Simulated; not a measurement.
# KScO2: from the listed structure to its properties, part 2 of 4

Aim: for KScO2, find the equilibrium cell, see whether it has a gap, which orbitals make up the states near it and how charge is shared, get the carriers' masses and compare with the cell as listed.

DFT PBE, scalar-relativistic, plane waves, PAW. Earlier steps stand in the parts before.

## (3) Full relaxation

input.yaml

```yaml
crystal:
  lattice:
    - [1.6106128469, 0.9298877607, 6.107812312]
    - [-1.6106128469, 0.9298877607, 6.107812312]
    - [0.0, -1.8597755215, 6.107812312]
  atoms:
    - { symbol: K, position: [0.0, 0.0, 0.0] }
    - { symbol: Sc, position: [0.5, 0.5, 0.5] }
    - { symbol: O, position: [0.77382971, 0.77382971, 0.77382971] }
    - { symbol: O, position: [0.22617029, 0.22617029, 0.22617029] }
basis:
  ecutwfc: 420
kpoints:
  mp_grid: { grid: [9, 9, 9] }
hamiltonian:
  xc: pbe
scf:
  occupations: { method: gaussian, width: 0.02 }
output:
  forces: true
  stress: true
  eigenvalues: true
  write_density: true
  write_potential: true
  elf: true
  volumetric_format: npy
relax:
  adjacent_minimum: "off"
  f_tol: 0.005
  max_steps: 80
  cell: { stress_tol: 0.05 }
```

Launch:

```sh
> dft run input.yaml --threads 1 --pin off --max-ram 2560MiB --backend cpu --events-out ev --progress --plain --runs-dir out
```

What it wrote:

```text
Warning: RAYON_NUM_THREADS=1 ignored (pool sized by the plan → 1); use --threads N
basis.fft_grid_basis auto: the FFT boxes are laid along the combinations [[1, -1, 0], [0, 1, 0], [0, -1, 1]] of the cell's own vectors, 3.221, 6.385 and 3.221 Å long. The dense box has 24×45×24 points. Along the cell's own vectors, as sized, it would have 45×45×45, 3.52 times as many. Of the 12 symmetry operations that the crystal satisfies within crystal.symmetry.tolerance (time reversal apart; of a slab, those that keep its plane) the dense box along the cell's own vectors carries 12, and the one as laid loses 8 of those. basis.fft_grid_basis: typed keeps the cell's own vectors: state it where this run's energies or levels are differenced outside the engine with another run's, or held beside a run that keeps those vectors. Those combinations have planes normal to reciprocal vector 3, as the cell's own vectors have. Each planar average written beside output.write_density, output.write_potential has a row for each plane of the box: 24. The volumetric files lie along those combinations, not along the cell's own vectors: a cube or XSF file states them, and fields.json those of NumPy files.
Engine: dft, aarch64-unknown-linux-gnu
Pseudopotentials: kind: paw
Pseudopotential: K, paw, valence charge 9, recommended cutoff 420 eV (normal), K.paw
Pseudopotential: Sc, paw, valence charge 11, recommended cutoff 420 eV (normal), Sc.paw
Pseudopotential: O, paw, valence charge 6, recommended cutoff 420 eV (normal), O.paw
Functional definition: PBE
  parameter kappa = 0.804
  parameter beta = 0.06672455060314922
  exchange = pbe_x(kappa = kappa, mu = beta*pi^2/3)
  correlation = pbe_c(beta = beta)
Crystal: 4 atoms, lattice volume = 54.886 Å³
Basis set: ecut = 420 eV, 1071 PW (Γ), FFT grids on a1−a2, a2, −a2+a3, exchange–correlation on 48×90×48 points (8 copies of the dense FFT grid, shifted against one another)
Bands: 20, of which v1, the nominal top of the filled ones, is band 16 counted from 1 (15 counted from 0)
Symmetry: 12 space group operations
Space group: R-3m (ITA 166), of the structure as read, at distance tolerance 3.8e-5 Å
k-points: 85 of 729
Non-local potential: K, projectors of the file, l = 0: 3, l = 1: 2, l = 2: 2
Non-local potential: Sc, projectors of the file, l = 0: 3, l = 1: 2, l = 2: 3, l = 3: 1
Non-local potential: O, projectors of the file, l = 0: 2, l = 1: 2, l = 2: 1
PAW form: soft (Blöchl's): semilocal exchange-correlation on the pseudo side does not see the compensation charge
PAW one-centre angular grid: K, 110 points (default); XC on 64 Gauss nodes
PAW one-centre angular grid: Sc, 590 points (default); XC on 64 Gauss nodes
PAW one-centre angular grid: O, 110 points (default); XC on 64 Gauss nodes
Initial density: superposition of atomic densities (neutral atoms: chi_scale 0, normalization atom), corrected by the library's trained network
Initial wavefunctions: pseudopotential atomic-orbital guess
Functional: x = pbe(κ = 0.804, μ = 0.2195149727645171), c = pbe(β = 0.06672455060314922)
SCF iter   1: F=—  HF=-4814.508108 eV  |F-HF|=—  |Δ(HF+E_count)|=         —  Δρ=1.36e-3  dr2=6.09e-4  ethr=1.77e-3  ⟨swp⟩=6.0  Hψ=8701  notcnv=0
preconditioner: auto → none  [insulator: Δε(μ)=3.706 eV  Ē_g=16.526 eV  σ=0.020 eV  W_gap=1.00  n_scr=16 (ndim 8)  ℏωp=26.5 eV  f_vac=0.018  D(μ)=0.00/eV (n_scr^D=0)  ε∞_Penn≈3.6]
SCF iter   2: F=—  HF=-4814.507652 eV  |F-HF|=—  |Δ(HF+E_count)|=   4.56e-4  Δρ=7.73e-4  dr2=2.76e-4  ethr=1.90e-6  ⟨swp⟩=2.0  Hψ=3952  notcnv=0
SCF iter   3: F=—  HF=-4814.507686 eV  |F-HF|=—  |Δ(HF+E_count)|=   3.36e-5  Δρ=4.70e-4  dr2=9.67e-5  ethr=8.63e-7  ⟨swp⟩=2.0  Hψ=2861  notcnv=0
SCF iter   4: F=—  HF=-4814.507728 eV  |F-HF|=—  |Δ(HF+E_count)|=   4.18e-5  Δρ=1.00e-4  dr2=4.88e-6  ethr=3.02e-7  ⟨swp⟩=2.0  Hψ=2210  notcnv=0
SCF iter   5: F=—  HF=-4814.507732 eV  |F-HF|=—  |Δ(HF+E_count)|=   4.49e-6  Δρ=3.91e-5  dr2=2.91e-7  ethr=1.53e-8  ⟨swp⟩=2.0  Hψ=2260  notcnv=0
SCF iter   6: F=-4814.507734 eV  HF=-4814.507733 eV  |F-HF|=1.94e-7  |Δ(HF+E_count)|=   1.27e-6  Δρ=1.30e-5  dr2=2.37e-8  ethr=3.13e-10  ⟨swp⟩=8.3  Hψ=11217  notcnv=0
SCF 1 converged in 6 iterations: F = -4814.507734 eV  dr2 = 2.37e-8
relax step   1: F+E_penalty+E_count = -4814.50773357 eV  Δ(F+E_penalty+E_count) = +0.000e0 eV  max|allowed force component| = 2.013e-2 eV/Å  Δτ_max = 0.0000 Å  P = +2.027 GPa  Ω = 54.886 Å³  (6 SCF iters, dr2 threshold 1.00e-7 eV, accepted)
Crystal: 4 atoms, lattice volume = 56.398 Å³
Basis set: ecut = 420 eV, 1119 PW (Γ), FFT grids on a1−a2, a2, −a2+a3, exchange–correlation on 48×90×48 points (8 copies of the dense FFT grid, shifted against one another)
Initial density: handed on by an earlier stage of this run
Initial wavefunctions: those handed on with the density
iter 1 solved again at ethr=4.07e-6 eV; its pass at ethr=3.10e-3 eV (dr2=1.30e-3 eV) is discarded
SCF iter   1: F=—  HF=-4814.506717 eV  |F-HF|=—  |Δ(HF+E_count)|=         —  Δρ=1.92e-3  dr2=1.24e-3  ethr=4.07e-6  ⟨swp⟩=1.7  Hψ=10918  notcnv=0
preconditioner: auto → none  [insulator: Δε(μ)=3.720 eV  Ē_g=16.465 eV  σ=0.020 eV  W_gap=1.00  n_scr=16 (ndim 8)  ℏωp=26.2 eV  f_vac=0.021  D(μ)=0.00/eV (n_scr^D=0)  ε∞_Penn≈3.5]
SCF iter   2: F=—  HF=-4814.506614 eV  |F-HF|=—  |Δ(HF+E_count)|=   1.03e-4  Δρ=9.23e-4  dr2=3.21e-4  ethr=3.88e-6  ⟨swp⟩=2.0  Hψ=2903  notcnv=0
SCF iter   3: F=—  HF=-4814.506691 eV  |F-HF|=—  |Δ(HF+E_count)|=   7.65e-5  Δρ=7.26e-4  dr2=2.53e-4  ethr=1.00e-6  ⟨swp⟩=2.0  Hψ=2942  notcnv=0
SCF iter   4: F=—  HF=-4814.506663 eV  |F-HF|=—  |Δ(HF+E_count)|=   2.81e-5  Δρ=1.75e-4  dr2=5.05e-6  ethr=7.89e-7  ⟨swp⟩=2.0  Hψ=2630  notcnv=0
SCF iter   5: F=-4814.506670 eV  HF=-4814.506670 eV  |F-HF|=5.82e-8  |Δ(HF+E_count)|=   7.43e-6  Δρ=1.71e-5  dr2=1.74e-7  ethr=1.25e-9  ⟨swp⟩=6.8  Hψ=11850  notcnv=0
SCF 2 converged in 5 iterations: F = -4814.506670 eV  dr2 = 1.74e-7
relax step   2: F+E_penalty+E_count = -4814.50667011 eV  Δ(F+E_penalty+E_count) = +1.063e-3 eV  max|allowed force component| = 1.643e-1 eV/Å  Δτ_max = 0.0211 Å  P = -0.455 GPa  Ω = 56.398 Å³  energy of the carried Pulay correction = -4.021e-3 eV  (5 SCF iters, dr2 threshold 4.00e-7 eV, accepted)
Crystal: 4 atoms, lattice volume = 55.919 Å³
Basis set: ecut = 420 eV, 1113 PW (Γ), FFT grids on a1−a2, a2, −a2+a3, exchange–correlation on 48×90×48 points (8 copies of the dense FFT grid, shifted against one another)
iter 1 solved again at ethr=8.48e-7 eV; its pass at ethr=3.10e-3 eV (dr2=2.72e-4 eV) is discarded
SCF iter   1: F=—  HF=-4814.511207 eV  |F-HF|=—  |Δ(HF+E_count)|=         —  Δρ=9.47e-4  dr2=2.87e-4  ethr=8.48e-7  ⟨swp⟩=2.2  Hψ=10917  notcnv=0
preconditioner: auto → none  [insulator: Δε(μ)=3.701 eV  Ē_g=16.474 eV  σ=0.020 eV  W_gap=1.00  n_scr=16 (ndim 8)  ℏωp=26.3 eV  f_vac=0.018  D(μ)=0.00/eV (n_scr^D=0)  ε∞_Penn≈3.5]
SCF iter   2: F=—  HF=-4814.511194 eV  |F-HF|=—  |Δ(HF+E_count)|=   1.37e-5  Δρ=4.22e-4  dr2=3.36e-5  ethr=8.48e-7  ⟨swp⟩=2.0  Hψ=2529  notcnv=0
SCF iter   3: F=—  HF=-4814.511201 eV  |F-HF|=—  |Δ(HF+E_count)|=   7.80e-6  Δρ=1.79e-4  dr2=6.56e-6  ethr=1.05e-7  ⟨swp⟩=2.0  Hψ=2245  notcnv=0
SCF iter   4: F=—  HF=-4814.511205 eV  |F-HF|=—  |Δ(HF+E_count)|=   3.50e-6  Δρ=6.23e-5  dr2=1.03e-6  ethr=2.05e-8  ⟨swp⟩=2.0  Hψ=2422  notcnv=0
SCF iter   5: F=—  HF=-4814.511205 eV  |F-HF|=—  |Δ(HF+E_count)|=   3.56e-7  Δρ=4.16e-5  dr2=8.34e-7  ethr=1.25e-9  ⟨swp⟩=9.0  Hψ=11724  notcnv=0
SCF iter   6: F=-4814.511205 eV  HF=-4814.511205 eV  |F-HF|=9.13e-8  |Δ(HF+E_count)|=   8.33e-8  Δρ=1.67e-5  dr2=1.33e-7  ethr=1.25e-9  ⟨swp⟩=6.0  Hψ=9710  notcnv=0
SCF 3 converged in 6 iterations: F = -4814.511205 eV  dr2 = 1.33e-7
relax step   3: F+E_penalty+E_count = -4814.51120513 eV  Δ(F+E_penalty+E_count) = -4.535e-3 eV  max|allowed force component| = 4.266e-3 eV/Å  Δτ_max = 0.0144 Å  P = -0.013 GPa  Ω = 55.919 Å³  energy of the carried Pulay correction = -2.759e-3 eV  (6 SCF iters, dr2 threshold 4.00e-7 eV, accepted)
Initial wavefunctions: pseudopotential atomic-orbital guess (no wavefunctions were taken with the density)
iter 1 solved again at ethr=6.55e-8 eV; its pass at ethr=3.10e-3 eV (dr2=2.10e-5 eV) is discarded
SCF iter   1: F=—  HF=-4814.514213 eV  |F-HF|=—  |Δ(HF+E_count)|=         —  Δρ=1.78e-4  dr2=2.61e-6  ethr=6.55e-8  ⟨swp⟩=3.0  Hψ=12610  notcnv=0
preconditioner: auto → none  [insulator: Δε(μ)=3.708 eV  Ē_g=16.471 eV  σ=0.020 eV  W_gap=1.00  n_scr=16 (ndim 8)  ℏωp=26.3 eV  f_vac=0.018  D(μ)=0.00/eV (n_scr^D=0)  ε∞_Penn≈3.5]
SCF iter   2: F=—  HF=-4814.514302 eV  |F-HF|=—  |Δ(HF+E_count)|=   8.92e-5  Δρ=9.57e-5  dr2=2.31e-6  ethr=8.16e-9  ⟨swp⟩=2.0  Hψ=2635  notcnv=0
SCF iter   3: F=—  HF=-4814.514313 eV  |F-HF|=—  |Δ(HF+E_count)|=   1.04e-5  Δρ=6.01e-5  dr2=3.57e-7  ethr=7.22e-9  ⟨swp⟩=2.0  Hψ=2629  notcnv=0
SCF iter   4: F=—  HF=-4814.514320 eV  |F-HF|=—  |Δ(HF+E_count)|=   7.87e-6  Δρ=2.51e-5  dr2=5.67e-8  ethr=1.12e-9  ⟨swp⟩=2.1  Hψ=2230  notcnv=0
SCF iter   5: F=—  HF=-4814.514322 eV  |F-HF|=—  |Δ(HF+E_count)|=   1.60e-6  Δρ=5.80e-6  dr2=2.45e-9  ethr=1.77e-10  ⟨swp⟩=2.0  Hψ=2635  notcnv=0
SCF iter   6: F=—  HF=-4814.514322 eV  |F-HF|=—  |Δ(HF+E_count)|=   9.88e-8  Δρ=7.82e-7  dr2=6.03e-11  ethr=7.65e-12  ⟨swp⟩=2.0  Hψ=2635  notcnv=0
SCF iter   7: F=-4814.514322 eV  HF=-4814.514322 eV  |F-HF|=2.73e-12  |Δ(HF+E_count)|=   1.50e-9  Δρ=6.01e-8  dr2=5.20e-13  ethr=1.00e-12  ⟨swp⟩=5.0  Hψ=6810  notcnv=0
SCF 4 converged in 7 iterations: F = -4814.514322 eV  dr2 = 5.20e-13
relax step   4: F+E_penalty+E_count = -4814.51432215 eV  Δ(F+E_penalty+E_count) = -3.117e-3 eV  max|allowed force component| = 4.340e-3 eV/Å  Δτ_max = 0.0000 Å  P = +0.083 GPa  Ω = 55.919 Å³  stress off target by 8.35e-2 GPa  SCF on the basis re-selected at this cell (its energy is not comparable with the rows above)  (7 SCF iters)
basis re-selected at this cell: Δ(F+E_penalty+E_count) = -3.117e-3 eV, ΔP = +0.095 GPa vs the last step (what re-selecting the basis moved, of the pressure what is left beyond the Pulay correction that the steps carried, after the strain that the cell walked since its last selection, with what the two solves' SCF thresholds leave and, on support functions, any second-order correction that the steps lacked; it is no measure of the basis error at this ecutwfc). This SCF's stress stands 8.35e-2 GPa from its target on what of the cell is left free (relax.cell.stress_tol is 5.00e-2 GPa) and its largest allowed force component is 4.34e-3 eV/Å (relax.f_tol is 5.00e-3 eV/Å): not within both, so this SCF does not close the relaxation
Crystal: 4 atoms, lattice volume = 55.958 Å³
iter 1 solved again at ethr=4.36e-9 eV; its pass at ethr=3.10e-3 eV (dr2=1.40e-6 eV) is discarded
SCF iter   1: F=—  HF=-4814.514201 eV  |F-HF|=—  |Δ(HF+E_count)|=         —  Δρ=4.97e-5  dr2=1.07e-6  ethr=4.36e-9  ⟨swp⟩=2.2  Hψ=10671  notcnv=0
preconditioner: auto → none  [insulator: Δε(μ)=3.706 eV  Ē_g=16.468 eV  σ=0.020 eV  W_gap=1.00  n_scr=16 (ndim 8)  ℏωp=26.3 eV  f_vac=0.018  D(μ)=0.00/eV (n_scr^D=0)  ε∞_Penn≈3.5]
SCF iter   2: F=—  HF=-4814.514230 eV  |F-HF|=—  |Δ(HF+E_count)|=   2.89e-5  Δρ=2.96e-5  dr2=4.36e-7  ethr=3.35e-9  ⟨swp⟩=2.0  Hψ=2635  notcnv=0
SCF iter   3: F=—  HF=-4814.514229 eV  |F-HF|=—  |Δ(HF+E_count)|=   6.56e-8  Δρ=1.29e-5  dr2=7.98e-8  ethr=1.36e-9  ⟨swp⟩=2.0  Hψ=2633  notcnv=0
SCF iter   4: F=-4814.514229 eV  HF=-4814.514229 eV  |F-HF|=2.86e-9  |Δ(HF+E_count)|=   3.95e-9  Δρ=4.62e-6  dr2=9.98e-9  ethr=5.45e-11  ⟨swp⟩=5.0  Hψ=9129  notcnv=0
SCF 5 converged in 4 iterations: F = -4814.514229 eV  dr2 = 9.98e-9
relax step   5: F+E_penalty+E_count = -4814.51422949 eV  Δ(F+E_penalty+E_count) = +9.266e-5 eV  max|allowed force component| = 1.321e-4 eV/Å  Δτ_max = 0.0000 Å  P = +0.004 GPa  Ω = 55.958 Å³  energy of the carried Pulay correction = -1.030e-4 eV  (4 SCF iters, dr2 threshold 1.74e-8 eV, accepted)
iter 1 solved again at ethr=4.56e-8 eV; its pass at ethr=3.10e-3 eV (dr2=1.46e-5 eV) is discarded
SCF iter   1: F=—  HF=-4814.514290 eV  |F-HF|=—  |Δ(HF+E_count)|=         —  Δρ=4.81e-6  dr2=9.89e-9  ethr=4.56e-8  ⟨swp⟩=3.0  Hψ=12688  notcnv=0
SCF iter   2: F=—  HF=-4814.514319 eV  |F-HF|=—  |Δ(HF+E_count)|=   2.84e-5  Δρ=2.83e-6  dr2=2.11e-9  ethr=3.09e-11  ⟨swp⟩=2.1  Hψ=3067  notcnv=0
SCF iter   3: F=—  HF=-4814.514319 eV  |F-HF|=—  |Δ(HF+E_count)|=   2.04e-9  Δρ=1.56e-6  dr2=1.29e-9  ethr=6.58e-12  ⟨swp⟩=2.0  Hψ=2632  notcnv=0
SCF iter   4: F=—  HF=-4814.514319 eV  |F-HF|=—  |Δ(HF+E_count)|=  5.42e-10  Δρ=7.01e-7  dr2=3.56e-10  ethr=4.04e-12  ⟨swp⟩=2.0  Hψ=2635  notcnv=0
SCF iter   5: F=-4814.514319 eV  HF=-4814.514319 eV  |F-HF|=0.00e0  |Δ(HF+E_count)|=  5.28e-11  Δρ=1.13e-7  dr2=4.52e-12  ethr=1.00e-12  ⟨swp⟩=4.0  Hψ=7700  notcnv=0
SCF 6 converged in 5 iterations: F = -4814.514319 eV  dr2 = 4.52e-12
relax step   6: F+E_penalty+E_count = -4814.51431865 eV  Δ(F+E_penalty+E_count) = -8.916e-5 eV  max|allowed force component| = 1.115e-4 eV/Å  Δτ_max = 0.0000 Å  P = +0.005 GPa  Ω = 55.958 Å³  stress off target by 7.24e-3 GPa  SCF on the basis re-selected at this cell (its energy is not comparable with the rows above)  (5 SCF iters)
basis re-selected at this cell: Δ(F+E_penalty+E_count) = -8.916e-5 eV, ΔP = +0.001 GPa vs the last step (what re-selecting the basis moved, of the pressure what is left beyond the Pulay correction that the steps carried, after the strain that the cell walked since its last selection, with what the two solves' SCF thresholds leave and, on support functions, any second-order correction that the steps lacked; it is no measure of the basis error at this ecutwfc). This SCF's stress stands 7.24e-3 GPa from its target on what of the cell is left free (relax.cell.stress_tol is 5.00e-2 GPa) and its largest allowed force component is 1.12e-4 eV/Å (relax.f_tol is 5.00e-3 eV/Å): within both
SCF converged after 5 iterations
Free energy (F): -4814.514319 eV
Harris-Foulkes:  -4814.514319 eV  (|F-HF|=0.00e0)
Internal energy: -4814.514319 eV  (E = F + TS)
E sigma→0 (E₀):  -4814.514319 eV
Fermi energy:    9.392464 eV
--- Per-component energies (eV) ---
  E_band       = -217.365009
  E_kinetic    = 869.825214
  E_local      = -2007.046885  (includes V_loc(G=0)·N_el)
  E_nonlocal   = 186.815215
  E_hartree    = 717.195613
  E_xc         = -391.109085
  E_vxc        = -487.720606  (∫ρ·V_xc dr)
  E_paw        = -2051.714693  (= ΣΔE_a)
  E_vpaw       = -213.634137  (= ΣTr[D̂ρ^β])
  E_aug_tail   = 0.004919  (compensation charges beyond the density's cutoff)
  E_ewald      = -2138.484617
  E_smearing   = -0.000000  (= −TS)
  E_closure    = 0.000000  (closes the sum)
  Σ components = -4814.514319   (vs F -4814.514319, Δ=0.00e0)
--- Forces (eV/Å), atoms counted from 1 ---
  atom   1  K      0.00000000    -0.00000000     0.00000000
  atom   2  Sc     0.00000000    -0.00000000     0.00000000
  atom   3  O     -0.00000000     0.00000000    -0.00011152
  atom   4  O      0.00000000    -0.00000000     0.00011152
  max |Σ_I F_I| component: 1.16e-18 eV/Å
--- Stress (GPa, compression-positive) ---
        0.007241       0.000000       0.000000
        0.000000       0.007241       0.000000
        0.000000       0.000000       0.000573
  P = ⅓ Tr σ = 0.0050 GPa (0.050 kbar)
--- Band table (eV; the first three rows and the last of 85) ---
  k-point 0: bands = ["-39.6371", "-21.2496", "-18.4241", "-18.0492", "-18.0492", "-8.5479", "-7.8339", "-4.2760", "-4.1409", "-4.1409", "4.6571", "5.6390", "5.6390", "7.3062", "7.5394", "7.5394", "12.1011", "12.4267", "12.4267", "12.8288"]
  k-point 1: bands = ["-39.6309", "-21.2229", "-18.4079", "-18.1120", "-18.0600", "-8.4558", "-7.8453", "-4.3074", "-4.2842", "-4.1762", "4.8309", "5.5634", "5.7060", "7.0797", "7.3449", "7.4099", "12.3602", "12.5432", "12.6089", "12.9354"]
  k-point 2: bands = ["-39.6153", "-21.1543", "-18.3687", "-18.2645", "-18.0873", "-8.2329", "-7.8782", "-4.6668", "-4.3254", "-4.2639", "5.1554", "5.4406", "5.8651", "6.2523", "7.1296", "7.3635", "12.1779", "13.0127", "13.0748", "13.3072"]
  k-point 84: bands = ["-39.6309", "-21.2249", "-18.4030", "-18.1123", "-18.0600", "-8.6187", "-7.6393", "-4.3589", "-4.2898", "-4.1763", "5.1646", "5.4037", "5.7339", "6.9402", "7.1498", "7.3598", "12.2732", "12.6318", "12.8856", "13.0719"]
--- Relaxed structure (4 steps of the walk, 4 accepted, 2 SCFs on fresh bases) ---
  F+E_penalty+E_count = -4814.51431865 eV   max|allowed force component| = 1.115e-4 eV/Å   (the final SCF, on the basis selected at the relaxed cell)
  cell:  # Å, volume = 55.9584 Å³
    - [1.62083151658017, 0.9357875123918119, 6.148915908128553]
    - [-1.62083151658017, 0.9357875123918119, 6.148915908128553]
    - [6.937073087349087e-33, -1.8715750248339604, 6.148915908120892]
  atoms:
    - { symbol: K, position: [-2.371432299919742e-20, -2.3714322999195956e-20, -2.371432299686255e-20] }
    - { symbol: Sc, position: [0.5, 0.5, 0.5] }
    - { symbol: O, position: [0.774196375950332, 0.774196375950332, 0.774196375950332] }
    - { symbol: O, position: [0.22580362404966794, 0.22580362404966794, 0.22580362404966794] }
```

It took 40 s on 1 thread of Arm Neoverse V1, shared host; peak memory 0.4 GiB.

Step by step:

```
step  E - E(step 1) (eV/cell)  largest force component (eV/Å)  pressure (GPa)  volume (Å³)
   1                   0.0000                          0.0201            2.03        54.89
   2                   0.0011                          0.1643           -0.46        56.40
   3                  -0.0035                          0.0043           -0.01        55.92
   4                  -0.0066                          0.0043            0.08        55.92
   5                  -0.0065                          0.0001            0.00        55.96
   6                  -0.0066                          0.0001            0.01        55.96
```

Step 1 is the start. Steps 4, 6 each repeat the geometry before them on a plane-wave basis chosen anew, so the energy can jump there without any move. The walk judges its steps with a correction for the finite basis (Pulay term) that this column leaves out, so accepted steps can climb here and lower ones be refused.

Lengths and angles in the start's conventional setting:

|  | before | after | change |
| --- | --- | --- | --- |
| a (Å) | 3.221 | 3.242 | +0.6 % |
| b (Å) | 3.221 | 3.242 | +0.6 % |
| c (Å) | 18.323 | 18.447 | +0.7 % |
| volume (Å³/atom) | 13.72 | 13.99 | +2.0 % |
| shortest distance (Å) | 2.156 | 2.166 | +0.5 % |
| space group (0.01 Å) | R-3m | R-3m | same |

The run keeps the 12 symmetry operations of the start, so it could not have lowered the symmetry.

The maps below are laid out on this run's own conventional cell (a, b, c = 3.242, 3.242, 18.447 Å).

Density in a lattice plane of the grid's cell (edges 3.24 and 18.45 Å, at 0.000 of the third edge), which holds K and Sc and O.

Ten even steps from '0' (0.02 e/Å³) to '9' (7.38 e/Å³):
```
000000
000000
000000
410001
510001
000000
000000
000000
000000
950005
000000
000000
000000
000000
510001
410001
000000
000000
000000
530003
```
Columns run along the first of these edges and rows up along the second, over one cell in 6 and 20 even steps from the bottom left corner. Atoms in the plane (fractional): K at (0.00, 0.00), Sc at (0.00, 0.50), O at (0.00, 0.77), O at (0.00, 0.23).

ELF in the same plane.

Ten even steps from '0' (0.01) to '9' (0.85):
```
840104
015751
100100
892029
994049
201510
005750
001210
314741
080108
314741
001210
005750
201510
994049
892029
100100
015751
840104
596069
```
Columns run along the first of these edges and rows up along the second, over one cell in 6 and 20 even steps from the bottom left corner. Atoms in the plane (fractional): K at (0.00, 0.00), Sc at (0.00, 0.50), O at (0.00, 0.77), O at (0.00, 0.23).

Both are smooth fields of the valence electrons: close to the nuclei they are not physical.

Maxima of ELF outside the ion cores: 0.84 in the shell around O, 0.6 Å from O.

## (4) A further run, with the input changed

input.yaml

```yaml
crystal:
  lattice:
    - [1.6208315166, 0.9357875124, 6.1489159081]
    - [-1.6208315166, 0.9357875124, 6.1489159081]
    - [0.0, -1.8715750248, 6.1489159081]
  atoms:
    - { symbol: K, position: [0.0, 0.0, 0.0] }
    - { symbol: Sc, position: [0.5, 0.5, 0.5] }
    - { symbol: O, position: [0.774196376, 0.774196376, 0.774196376] }
    - { symbol: O, position: [0.225803624, 0.225803624, 0.225803624] }
basis:
  ecutwfc: 420
kpoints:
  mp_grid: { grid: [9, 9, 9] }
hamiltonian:
  xc: pbe
scf:
  occupations: { method: gaussian, width: 0.02 }
  max_iter: 80
output:
  forces: true
  eigenvalues: true
  stress: true
accuracy: "yes please"
```

Launch:

```sh
> dft run input.yaml --threads 1 --pin off --max-ram 2560MiB --backend cpu --events-out ev --progress --plain --runs-dir out
```

What it wrote:

```text
Error: YAML parse error: error: line 24 column 1: unknown variant `yes please`, expected one of low, medium, high
  --> <input>:24:1
   |
22 |   eigenvalues: true
23 |   stress: true
24 | accuracy: "yes please"
   | ^ unknown variant `yes please`, expected one of low, medium, high
```

Run time: 0.01 s. Hardware: 1 thread of Arm Neoverse V1, shared host; peak memory 0.05 GiB.

## (5) What went wrong

The program refused the input before any cycle. It says: «line 24 column 1: unknown variant `yes please`, expected one of low, medium, high»

Look at the input: accuracy is yes please. The parser can't turn the typed value into what the key holds.

The cure: delete accuracy (the default then holds).

[end of part 2 of 4]
